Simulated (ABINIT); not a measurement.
A run of ABINIT 10.8.3 (patched build):

File run.py:

```python
import json, os
import numpy as np
from ase.units import GPa
from ase.calculators.abinit import Abinit, AbinitProfile
from ase.io import read

atoms = read('POSCAR')

profile = AbinitProfile(command='abinit', pp_paths=[os.path.abspath('pseudos')])
params = dict(
    pps='pawxml', xc='PBE',
    ecut=517.0163,
    pawecutdg=1034.0327,
    kptopt=1,
    ngkpt=[7, 7, 6],
    nshiftk=1,
    shiftk=[0.0, 0.0, 0.0],
    ixc=11,
    nband=22,
    occopt=3,
    tsmear=0.05,
    nstep=100,
    tolvrs=1e-09,
    prtwf=0,
    prtden=0,
)

atoms.calc = Abinit(profile=profile, directory='run', **params)
energy = atoms.get_potential_energy()
forces = atoms.get_forces()
stress = atoms.get_stress()
print(f'energy {energy:.6f} eV')
print('forces (eV/A)')
print(np.round(forces, 5))
print('stress (GPa, Voigt, tension positive)', np.round(stress / GPa, 4))
json.dump(dict(energy=energy, forces=forces.tolist(), stress=stress.tolist(), cell=atoms.cell.tolist(), frac=atoms.get_scaled_positions(wrap=False).tolist()), open('results.json', 'w'))
```

File POSCAR:

```
CaGa2
1.0
    4.2388581123      0.0000000000      0.0000000000
   -2.1194290561      3.6709588083      0.0000000000
    0.0000000000      0.0000000000      4.4164090900
Ga Ca
2 1
Direct
    0.6666666667      0.3333333333      0.5000000000
    0.3333333333      0.6666666667      0.5000000000
    0.0000000000      0.0000000000      0.0000000000
```

Potentials or basis: JTH PAW PBE v2.0.

Launch:

```console
$ python run.py
```

Hardware: 1 thread of Arm Neoverse V1 (shared host).

**Question.** Estimate the wall time of this run.

**Answer.** Run time: 44 s on 1 thread of Arm Neoverse V1, on a shared host, peak memory 0.14 GiB. Counts: scf iterations 11, mpi ranks 1, k points 32, bands 22, plane waves 1850.
